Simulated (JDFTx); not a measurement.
The system is SnSb (Stistaite).

```xyz
2
Lattice="2.1534 1.2433 3.5737 -2.1534 1.2433 3.5737 0.0000 -2.4865 3.5737" Properties=species:S:1:pos:R:3 pbc="T T T"
Sb    0.0000    0.0000    5.3606
Sn    0.0000    0.0000    0.0000
```

```yaml
Program: JDFTx 1.7.0 (patched build)
Task: relaxation of cell and atoms
Functional: RPBE
Potentials_or_basis: PseudoDojo-SR-PBE-0.5-standard
Cutoff: 1088 eV
Density_cutoff: 8708 eV
k_mesh: 6 × 6 × 6
Occupations: fermi-dirac, width 0.05 eV
Spin: no spin polarisation
```

At the start: pressure 3.0 GPa; volume 28.70 Å³/atom.

Q: Where does the relaxation end?

A: Over 8 steps the energy falls by 14.4 meV/atom and the volume is 30.27 Å³/atom (+5.4 %); space group Fm-3m (No. 225, to 0.05 Å).

Step by step:
| step | energy change (eV) | largest force (eV/Å) | pressure (GPa) | volume (Å³) |
| --- | --- | --- | --- | --- |
| 1 | 0.0000 | 0.0000 | 2.99 | 57.41 |
| 2 | -0.0067 | 0.0000 | 2.58 | 57.79 |
| 3 | -0.0281 | 0.0000 | 0.18 | 60.32 |
| 4 | -0.0285 | 0.0000 | 0.02 | 60.52 |
| 5 | -0.0287 | 0.0000 | 0.00 | 60.54 |
| 6 | -0.0288 | 0.0000 | 0.01 | 60.52 |
| 7 | -0.0288 | 0.0000 | -0.01 | 60.55 |
| 8 | -0.0288 | 0.0000 | 0.01 | 60.53 |

Final structure:
```
Sb Sn
1.0
     2.20241    1.27156    3.60259
    -2.20241    1.27156    3.60259
     0.00000   -2.54313    3.60259
Sb Sn
1 1
Direct
  0.50000 0.50000 0.50000
  0.00000 0.00000 0.00000
```

Caveat: the potentials were made for another functional, which shifts forces and pressure.

Run time: the RPBE cell relaxation behind this (2 atoms in its input) took 8.6 min (wall time) on one thread of Intel Xeon Platinum 8488C (Sapphire Rapids). Command: `jdftx -c 1 -i SnSb.in -o SnSb.out`. The host was shared with other jobs.
